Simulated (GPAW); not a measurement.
# BeB2 (P6/mmm) in GPAW: convergence with smearing width (eV)

Aim: find how far smearing width (eV) must go before the results for BeB2 settle, at PBE. This setting moves, with any that are tied to it; all else stays.

Everything below comes from runs of GPAW 26.7.0. Logs are shortened: lines on timing, memory, paths and dates and some standing lists are left out, and cuts for length are marked. The log counts tension as positive stress, the text compression.

**1. The crystal as given**

The structure is hexagonal, space group P6/mmm (No. 191). Conventional cell: a = 2.930 Å, b = 2.930 Å, c = 2.877 Å, α = 90.00°, β = 90.00°, γ = 120.00°. Around B (site symmetry -6m2) lie 3 B at 1.69 Å. Be (site symmetry 6/mmm) has 12 B at 2.22 Å as nearest neighbours.

The cell comes from a database or a generator and needn't be the stable form of this composition.

**2. With smearing width (eV) 0.5**

File run.py:

```python
from ase.dft.bandgap import bandgap
from ase.io import read, write
from ase.units import GPa
from gpaw import GPAW, PW

atoms = read('POSCAR')

calc = GPAW(mode=PW(800),
            xc='PBE',
            kpts={'size': (8, 8, 7), 'gamma': True},
            occupations={'name': 'methfessel-paxton', 'width': 0.5, 'order': 1},
            nbands=12,
            convergence={'density': 1e-05, 'energy': 1e-05},
            maxiter=100,
            txt='gpaw.txt')
atoms.calc = calc
energy = atoms.get_potential_energy()
forces = atoms.get_forces()
stress = atoms.get_stress()
calc.write('gs.gpw')
write('result.traj', atoms)
print(f'Energy: {energy:.6f} eV')
print('Forces (eV/A):')
print(forces.round(4))
print('Stress (GPa):', (stress / GPa).round(3))
print('Fermi level:', round(calc.get_fermi_level(), 4), 'eV')
print(f'Gap: {bandgap(calc)[0]:.4f} eV, direct: {bandgap(calc, direct=True)[0]:.4f} eV')
```

File POSCAR:

```
BeB2
1.0
    2.9296904481      0.0000000000      0.0000000000
   -1.4648452240      2.5371863533      0.0000000000
    0.0000000000      0.0000000000      2.8773350000
B Be
2 1
Direct
    0.6666666667      0.3333333333      0.5000000000
    0.3333333333      0.6666666667      0.5000000000
    0.0000000000      0.0000000000      0.0000000000
```

Potentials or basis: GPAW PAW data sets (gpaw-data 1.2.1), pw.

Started as:

```console
> OMP_NUM_THREADS=1 python run.py
```

gpaw.txt:

```text
__  _  _
 | _ |_)|_||  |
 |__||  | ||/\| - 26.7.0

Input parameters:
  mode=PW(ecut=800.0),
  convergence={'density': 1e-05, 'energy': 1e-05},
  kpts=MonkhorstPack(size=(8, 8, 7), gamma=True),
  maxiter=100,
  nbands=12,
  occupations=Occupations(name='methfessel-paxton', width=0.5, order=1),
  xc=XC(name='PBE')

Diagonalizing LCAO Hamiltonian
Converting LCAO to pw mode

        B  B

       Be

Atoms  # Å, Bohr magnetons
|   | symbol |         x |        y |        z |    initial magnetic moments |
|---|--------|-----------|----------|----------|-----------------------------|
| 0 |      B |  1.464845 | 0.845729 | 1.438667 | ( 0.0000,  0.0000,  0.0000) |
| 1 |      B | -0.000000 | 1.691458 | 1.438667 | ( 0.0000,  0.0000,  0.0000) |
| 2 |     Be |  0.000000 | 0.000000 | 0.000000 | ( 0.0000,  0.0000,  0.0000) |

Unit cell  # Å
| periodic |         x |        y |        z |  lengths |     angles |
|----------|-----------|----------|----------|----------|------------|
|      yes |  2.929690 | 0.000000 | 0.000000 | 2.929690 |  90.000000 |
|      yes | -1.464845 | 2.537186 | 0.000000 | 2.929690 |  90.000000 |
|      yes |  0.000000 | 0.000000 | 2.877335 | 2.877335 | 120.000000 |

Number of symmetries: 24
Symmetry operations  # r_c * U_cc + t_c -> r_c
|    | kind |            matrix            |
|----|------|------------------------------|
|  0 |  σ   |  1, 1, 0,  0,-1, 0,  0, 0, 1 |
|  1 |  C2  |  1, 1, 0,  0,-1, 0,  0, 0,-1 |
|  2 |  C6  |  1, 1, 0, -1, 0, 0,  0, 0, 1 |
|  3 |  S6  |  1, 1, 0, -1, 0, 0,  0, 0,-1 |
|  4 |  E   |  1, 0, 0,  0, 1, 0,  0, 0, 1 |
|  5 |  σ   |  1, 0, 0,  0, 1, 0,  0, 0,-1 |
|  6 |  σ   |  1, 0, 0, -1,-1, 0,  0, 0, 1 |
|  7 |  C2  |  1, 0, 0, -1,-1, 0,  0, 0,-1 |
|  8 |  σ   |  0, 1, 0,  1, 0, 0,  0, 0, 1 |
|  9 |  C2  |  0, 1, 0,  1, 0, 0,  0, 0,-1 |
| 10 |  C3  |  0, 1, 0, -1,-1, 0,  0, 0, 1 |
| 11 |  S3  |  0, 1, 0, -1,-1, 0,  0, 0,-1 |
| 12 |  C6  |  0,-1, 0,  1, 1, 0,  0, 0, 1 |
| 13 |  S6  |  0,-1, 0,  1, 1, 0,  0, 0,-1 |
| 14 |  σ   |  0,-1, 0, -1, 0, 0,  0, 0, 1 |
| 15 |  C2  |  0,-1, 0, -1, 0, 0,  0, 0,-1 |
| 16 |  σ   | -1, 0, 0,  1, 1, 0,  0, 0, 1 |
| 17 |  C2  | -1, 0, 0,  1, 1, 0,  0, 0,-1 |
| 18 |  C2  | -1, 0, 0,  0,-1, 0,  0, 0, 1 |
| 19 |  i   | -1, 0, 0,  0,-1, 0,  0, 0,-1 |
| 20 |  C3  | -1,-1, 0,  1, 0, 0,  0, 0, 1 |
| 21 |  S3  | -1,-1, 0,  1, 0, 0,  0, 0,-1 |
| 22 |  σ   | -1,-1, 0,  0, 1, 0,  0, 0, 1 |
| 23 |  C2  | -1,-1, 0,  0, 1, 0,  0, 0,-1 |

BZ-sampling:
  Number of BZ points: 448
  Number of IBZ points: 40

  Monkhorst-Pack size: [8, 8, 7]
  Monkhorst-Pack shift: [0.0625, 0.0625, 0.0]

K-points  # in reciprocal-cell coordinates
|     |                                coordinates |     weight |
|-----|--------------------------------------------|------------|
|   0 | (  0.00000000,   0.00000000,   0.00000000) | 0.00223214 |
|   1 | (  0.00000000,   0.00000000,   0.14285714) | 0.00446429 |
|   2 | (  0.00000000,   0.00000000,   0.28571429) | 0.00446429 |
|   3 | (  0.00000000,   0.00000000,   0.42857143) | 0.00446429 |
|   4 | (  0.12500000,   0.00000000,   0.00000000) | 0.01339286 |
|   5 | (  0.12500000,   0.00000000,   0.14285714) | 0.02678571 |
|   6 | (  0.12500000,   0.00000000,   0.28571429) | 0.02678571 |
|   7 | (  0.12500000,   0.00000000,   0.42857143) | 0.02678571 |
|   8 | (  0.25000000,  -0.12500000,   0.00000000) | 0.01339286 |
|   9 | (  0.25000000,  -0.12500000,   0.14285714) | 0.02678571 |
| ... |                                            |            |
|  39 | (  0.50000000,   0.50000000,   0.42857143) | 0.01339286 |

Plane wave coefficients: 1117
Cutoff: 800.0 eV

Spin-components: 1 (collinear spins)
Bands:           12
Projectors:      13
Spin-degeneracy: 2
Datatype:        complex128

Parallelization:
  kpt:    1
  domain: 1
  band:   1

Density:
  Valence electrons: 8.0
  Components: 1
  Grid points: [20 20 20]
  Charge: 0.0  # |e|

Potential:
  Grid points: [20 20 20]

species:
  B:
    name:    Boron
    Z:       5.0
    valence: 3
    core:    2
    charge:  0.0  # [|e|]
    compensation charges:
      type: gauss
      rc: 0.20  # [Å]
      lmax: 2
    cutoffs:
      filter: 1.14  # [Å]
      core: 1.38  # [Å]
    projectors
    | kind |    occ | energy [eV] | rcut [Å] |
    |------|--------|-------------|----------|
    |   2s |  2.000 |      -9.443 |    0.635 |
    |   2p |  1.000 |      -3.606 |    0.635 |
    |    s |        |      17.768 |    0.635 |
    |    p |        |      23.605 |    0.635 |
    |    d |        |       0.000 |    0.635 |

    Using partial waves for B as LCAO basis

  Be:
    name:    Beryllium
    Z:       4.0
    valence: 2
    core:    2
    charge:  0.0  # [|e|]
    compensation charges:
      type: gauss
      rc: 0.25  # [Å]
      lmax: 2
    cutoffs:
      filter: 1.42  # [Å]
      core: 1.77  # [Å]
    projectors
    | kind |    occ | energy [eV] | rcut [Å] |
    |------|--------|-------------|----------|
    |   2s |  2.000 |      -5.610 |    0.794 |
    |   2p |  0.000 |      -2.018 |    0.794 |
    |    s |        |      21.602 |    0.794 |

    Using partial waves for Be as LCAO basis

Reference energy: -1737.164108  # eV

eigensolver:
  PPCG
  Converge bands: occupied
  niter=2

density mixing:
  MSR1-Mixer
  Pratt-step length: 0.05
  Maximum mixing coefficient: 0.75
  Old densities: 10
  SVD Regularization: 0.005
  Good broyden scale: 1.0
  Trust region scale: 1.0
  Backstep threshold: 4.0
  History deletion threshold: 6.0
  Fourier metric: weight=20.0, sigma=0.015

occupation numbers:
  Methfessel-Paxton:
    width: 0.5000  # eV
    order: 1

poisson solver:
  ecut: 6400.0  # eV

xc functional:
  name: PBE with 2 nearest neighbor stencil

convergence criteria:
- Maximum integral of absolute [dens]ity change: 1e-05 electrons / valence electron
- Maximum [total energy] change in last 3 cyles: 1e-05 eV / valence electron
- Maximum integral of absolute [eigenst]ate change: 4e-08 eV^2 / valence electron
maximum number of iterations: 100

SCF iterations
|iter     | |      energy | eigst |  dens |
|---------|-|-------------|-------|-------|
|iter:   1| |  -17.639445 | +0.11 |       |
|iter:   2| |  -17.475863 | -2.05 | -0.71 |
|iter:   3| |  -16.717363 | -1.61 | -0.75 |
|iter:   4| |  -16.719265 | -3.37 | -1.67 |
|iter:   5| |  -16.720121 | -4.06 | -2.00 |
|iter:   6| |  -16.720123 | -6.59 | -3.35 |
|iter:   7| |  -16.720123c| -7.87c| -3.80 |
|iter:   8| |  -16.720123c| -8.15c| -4.63 |
|iter:   9| |  -16.720123c| -9.49c| -5.79c|

Converged in 9 steps
Energy contributions relative to reference atoms: (reference = -1737.164108)

Energy contributions:
  Kinetic:          13.858354
  Coulomb:          -9.579646
  Zero:             -0.020525
  External:          0.000000
  Xc:              -20.971120
  Entropy:          -0.010777
  Spinorbit:         0.000000
  ----------------------------
  Free energy:     -16.723715
  Extrapolated:    -16.720123

dipole moment: (-1.550589, -2.685699, -3.045758)  # |e|*Ang

Fermi level: 8.838
Eigenvalues  # (at kpt = [0.000, 0.000, 0.000])
| band index |      eig [eV] | occ [0-2] |
|------------|---------------|-----------|
|          0 |        -5.675 |     2.000 |
|          1 |         6.536 |     2.000 |
|          2 |         8.694 |     1.466 |
|          3 |         8.694 |     1.466 |
|          4 |        12.502 |    -0.000 |
|          5 |        12.502 |    -0.000 |
|          6 |        14.251 |    -0.000 |
|          7 |        18.235 |    -0.000 |
|          8 |        21.228 |    -0.000 |
|          9 |        21.566 |    -0.000 |
|         10 |        24.119 |     0.000 |
|         11 |        25.701 |     0.000 |

No gap
No difference between direct/indirect transitions

Forces  # eV/Ang
|        x |        y |       z |
|----------|----------|---------|
|  0.00000 | -0.00000 | 0.00000 |  # B    0
| -0.00000 |  0.00000 | 0.00000 |  # B    1
|  0.00000 | -0.00000 | 0.00000 |  # Be   2

Stress tensor  # eV/Ang^3
|         x |         y |         z |
|-----------|-----------|-----------|
| -0.000852 |  0.000000 |  0.000000 |
|  0.000000 | -0.000852 |  0.000000 |
|  0.000000 |  0.000000 | -0.006259 |

# Writing to gs.gpw (mode='')
```

Run time: 14 s. Hardware: 1 thread of Arm Neoverse N1, shared host; peak memory 0.14 GiB.

What came out:

```
Free energy            : -16.7237 eV
Pressure               : 0.4 GPa
Band gap on the k mesh : none (metal or under the smearing width)
```

**3. With smearing width (eV) 0.3**

Changes to run.py since step 2:

```diff
@@ -10,3 +10,3 @@
             kpts={'size': (8, 8, 7), 'gamma': True},
-            occupations={'name': 'methfessel-paxton', 'width': 0.5, 'order': 1},
+            occupations={'name': 'methfessel-paxton', 'width': 0.3, 'order': 1},
             nbands=12,
```

POSCAR is that of step 2.

Potentials or basis: GPAW PAW data sets (gpaw-data 1.2.1), pw.

Started as:

```console
> OMP_NUM_THREADS=1 python run.py
```

It took 14 s on 1 thread of Arm Neoverse N1, shared host; peak memory 0.14 GiB.

Results:

```
Free energy            : -16.7201 eV
Pressure               : 0.4 GPa
Band gap on the k mesh : none (metal or under the smearing width)
```

**4. With smearing width (eV) 0.2**

Changes to run.py since step 3:

```diff
@@ -10,3 +10,3 @@
             kpts={'size': (8, 8, 7), 'gamma': True},
-            occupations={'name': 'methfessel-paxton', 'width': 0.3, 'order': 1},
+            occupations={'name': 'methfessel-paxton', 'width': 0.2, 'order': 1},
             nbands=12,
```

POSCAR is that of step 3.

Started as:

```console
> OMP_NUM_THREADS=1 python run.py
```

Run time: 13 s. Hardware: 1 thread of Arm Neoverse N1, shared host; peak memory 0.14 GiB.

Results (log left out):

```yaml
Free_energy: -16.7185 eV
Pressure: 0.4 GPa
Band_gap_on_the_k_mesh: none (metal or under the smearing width)
```

**5. With smearing width (eV) 0.15**

Changes to run.py since step 4:

```diff
@@ -10,3 +10,3 @@
             kpts={'size': (8, 8, 7), 'gamma': True},
-            occupations={'name': 'methfessel-paxton', 'width': 0.2, 'order': 1},
+            occupations={'name': 'methfessel-paxton', 'width': 0.15, 'order': 1},
             nbands=12,
```

POSCAR is that of step 4.

Started as:

```console
> OMP_NUM_THREADS=1 python run.py
```

Wall time 13 s (1 thread of Arm Neoverse N1, shared host); peak memory 0.14 GiB.

The run converged. Its results:

```yaml
Free_energy: -16.7176 eV
Pressure: 0.5 GPa
Band_gap_on_the_k_mesh: none (metal or under the smearing width)
```

**6. With smearing width (eV) 0.1**

Changes to run.py since step 5:

```diff
@@ -10,3 +10,3 @@
             kpts={'size': (8, 8, 7), 'gamma': True},
-            occupations={'name': 'methfessel-paxton', 'width': 0.15, 'order': 1},
+            occupations={'name': 'methfessel-paxton', 'width': 0.1, 'order': 1},
             nbands=12,
```

POSCAR is that of step 5.

Potentials or basis: GPAW PAW data sets (gpaw-data 1.2.1), pw.

Started as:

```console
> OMP_NUM_THREADS=1 python run.py
```

It took 14 s on 1 thread of Arm Neoverse N1, shared host; peak memory 0.14 GiB.

It converged, with:

* Free energy: -16.7164 eV
* Pressure: 0.5 GPa
* Band gap on the k mesh: none (metal or under the smearing width)

**7. With smearing width (eV) 0.05**

Changes to run.py since step 6:

```diff
@@ -10,3 +10,3 @@
             kpts={'size': (8, 8, 7), 'gamma': True},
-            occupations={'name': 'methfessel-paxton', 'width': 0.1, 'order': 1},
+            occupations={'name': 'methfessel-paxton', 'width': 0.05, 'order': 1},
             nbands=12,
```

POSCAR is that of step 6.

Started as:

```console
> OMP_NUM_THREADS=1 python run.py
```

Run time: 14 s. Hardware: 1 thread of Arm Neoverse N1, shared host; peak memory 0.14 GiB.

The run converged. Its results:

```
Free energy            : -16.7154 eV
Pressure               : 0.5 GPa
Band gap on the k mesh : none (metal or under the smearing width)
```

**8. With smearing width (eV) 0.025**

Changes to run.py since step 7:

```diff
@@ -10,3 +10,3 @@
             kpts={'size': (8, 8, 7), 'gamma': True},
-            occupations={'name': 'methfessel-paxton', 'width': 0.05, 'order': 1},
+            occupations={'name': 'methfessel-paxton', 'width': 0.025, 'order': 1},
             nbands=12,
```

POSCAR is that of step 7.

Started as:

```console
> OMP_NUM_THREADS=1 python run.py
```

Wall time 14 s (1 thread of Arm Neoverse N1, shared host); peak memory 0.14 GiB.

It converged, with:

```yaml
Free_energy: -16.7152 eV
Pressure: 0.5 GPa
Band_gap_on_the_k_mesh: none (metal or under the smearing width)
```

**9. With smearing width (eV) 0.01**

Changes to run.py since step 8:

```diff
@@ -10,3 +10,3 @@
             kpts={'size': (8, 8, 7), 'gamma': True},
-            occupations={'name': 'methfessel-paxton', 'width': 0.025, 'order': 1},
+            occupations={'name': 'methfessel-paxton', 'width': 0.01, 'order': 1},
             nbands=12,
```

POSCAR is that of step 8.

Potentials or basis: GPAW PAW data sets (gpaw-data 1.2.1), pw.

Started as:

```console
> OMP_NUM_THREADS=1 python run.py
```

It took 15 s on 1 thread of Arm Neoverse N1, shared host; peak memory 0.14 GiB.

Results (log left out):

```yaml
Free_energy: -16.7149 eV
Pressure: 0.5 GPa
Band_gap_on_the_k_mesh: none (metal or under the smearing width)
```

**10. The series at a glance**

```csv
smearing width (eV),"energy less the tightest run, at zero smearing (meV/atom)",pressure (GPa),SCF cycles,CPU time (s),peak memory (GiB)
0.5,-1.75,0.43,9,14,0.14
0.3,-1.24,0.42,9,14,0.14
0.2,-0.84,0.45,9,13,0.14
0.15,-0.55,0.47,9,13,0.14
0.1,-0.26,0.50,9,14,0.14
0.05,-0.11,0.54,10,14,0.14
0.025,-0.06,0.54,10,14,0.14
0.01,0.00,0.53,11,15,0.14
```

Against the tightest run, the energy stays within 1 meV/atom from 0.2 on; the pressure stays within 0.1 GPa from 0.2 on. Narrower smearing needs a denser k mesh, so at a fixed mesh the narrowest width isn't the most accurate. The tightest run that finished is the yardstick and may itself not be fully converged.

Caveats: this smearing can pin the Fermi level at a band edge.
